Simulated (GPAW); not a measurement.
A run of GPAW 26.7.0 is set up as follows.

The input run.py:

```python
from ase import Atoms
from ase.calculators.mixing import SumCalculator
from ase.filters import FrechetCellFilter
from ase.io import write
from ase.optimize import BFGS
from dftd3.ase import DFTD3
from gpaw import GPAW, PW, setup_paths

setup_paths.insert(0, '.')

atoms = Atoms(['Zr', 'Zr'],
              cell=[[3.232, 0.0, 0.0],
                    [-1.616, 2.798994105, 0.0],
                    [0.0, 0.0, 5.147]],
              scaled_positions=[[0.6666666667, 0.3333333333, 0.75],
                                [0.3333333333, 0.6666666667, 0.25]],
              pbc=True)

calc = GPAW(mode=PW(600),
            xc='PBEsol',
            kpts={'size': (8, 8, 5), 'gamma': True},
            occupations={'name': 'fermi-dirac', 'width': 0.05},
            nbands=24,
            convergence={'density': 1e-05, 'forces': 0.0001},
            maxiter=150,
            txt='gpaw.txt')
atoms.calc = SumCalculator([calc, DFTD3(method='pbesol', damping='d3zero')])
opt = BFGS(FrechetCellFilter(atoms), trajectory='relax.traj', logfile='-')
done = opt.run(fmax=0.02, steps=60)
calc.write('gs.gpw')
write('result.traj', atoms)
print('Converged:', done)
print('Cell:', atoms.cell.cellpar().round(4))
print('Volume:', round(atoms.get_volume(), 4))
print(atoms.get_scaled_positions().round(5))
```

Potentials or basis: PAW data sets generated in the run's folder for this functional, pw.

Run with:

```sh
$ gpaw-setup -f PBEsol Zr
$ OMP_NUM_THREADS=1 python run.py
```

(1) Predict the band gap on the k mesh.

(2) Predict the relaxed volume.

## Answers

(1) none (metal or under the smearing width).

(2) 21.71 Å³/atom.

Caveat: the real-space grid changes only in steps as the cell moves; pairwise dispersion overbinds metals, which lowers pressure and volume.

The PBEsol+D3 cell relaxation behind this (2 atoms in its input) took 2 min on one thread of Arm Neoverse V2. The host was shared, so the time is rough.
